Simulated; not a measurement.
Here is a calculation.

The input input.yaml:

```yaml
crystal:
  lattice:
    - [2.519, 1.4543453281, 4.5906666667]
    - [-2.519, 1.4543453281, 4.5906666667]
    - [0.0, -2.9086906562, 4.5906666667]
  atoms:
    - { symbol: Fe, position: [0.3553, 0.3553, 0.3553], spin: 3.0 }
    - { symbol: Fe, position: [0.1447, 0.1447, 0.1447], spin: 3.0 }
    - { symbol: Fe, position: [0.6447, 0.6447, 0.6447], spin: 3.0 }
    - { symbol: Fe, position: [0.8553, 0.8553, 0.8553], spin: 3.0 }
    - { symbol: O, position: [0.5559, 0.25, 0.9441] }
    - { symbol: O, position: [0.25, 0.9441, 0.5559] }
    - { symbol: O, position: [0.9441, 0.5559, 0.25] }
    - { symbol: O, position: [0.4441, 0.75, 0.0559] }
    - { symbol: O, position: [0.75, 0.0559, 0.4441] }
    - { symbol: O, position: [0.0559, 0.4441, 0.75] }
hamiltonian:
  xc: blyp
  pseudopotentials: { kind: paw }
magnetization:
  spin_polarized: true
kpoints:
  mp_grid: { grid: [7, 7, 7] }
scf:
  occupations: { method: fermi_dirac, width: 0.05 }
output:
  forces: true
  stress: true
relax:
  f_tol: 0.01
  max_steps: 40
  cell: { stress_tol: 0.05 }
```

Potentials or basis: built-in PAW.

Launch:

```sh
$ dft run input.yaml --threads 4 --pin off --max-ram 11264MiB --backend cpu --events-out ev --progress --plain --runs-dir out
```

Question: What does it give for the site moments?

Answer: Fe +0.87; O +0.03 μB.

Question: What does it give for the absolute moment?

Answer: 4.08 μB per cell.

Question: What does it give for the net moment?

Answer: 4.00 μB per cell.

Question: Predict the relaxed volume.

Answer: 9.08 Å³/atom.

The path:
| step | energy change (eV) | largest force (eV/Å) | volume (Å³) |
| --- | --- | --- | --- |
| 1 | 0.0000 | 1.0214 | 100.91 |
| 2 | -0.3072 | 0.7094 | 99.94 |
| 3 | -0.8099 | 0.5605 | 95.40 |
| 4 | -0.9611 | 0.5843 | 88.57 |
| 5 | -1.0608 | 0.1819 | 90.98 |
| 6 | -1.0667 | 0.0303 | 91.07 |
| 7 | -1.0678 | 0.0117 | 90.90 |
| 8 | -1.0673 | 0.0010 | 91.00 |
| 9 | -1.0297 | 0.0020 | 91.00 |
| 10 | -1.0319 | 0.0005 | 90.75 |
| 11 | -1.0303 | 0.0006 | 90.75 |

Caveat: the plane-wave basis is chosen anew once the cell has moved, so the energies of steps on either side of that aren't comparable; the pressure holds a Pulay correction of +1.1 GPa for the finite cutoff; the volume moved by -10 % from the deposited cell, more than functionals usually miss; only a ferromagnetic start was run, and an antiferromagnetic order may lie lower in energy; the PAW data sets come from PBE, with cores solved anew for the run's functional, which leaves a small shift of forces and pressure.

Timing: the BLYP cell relaxation behind this (10 atoms in its input) needed 2.2 min of wall time on 4 threads of Intel Xeon at 2.7 GHz, with a peak memory of 0.87 GiB. The host was shared, so the time is rough. The program was a development build.
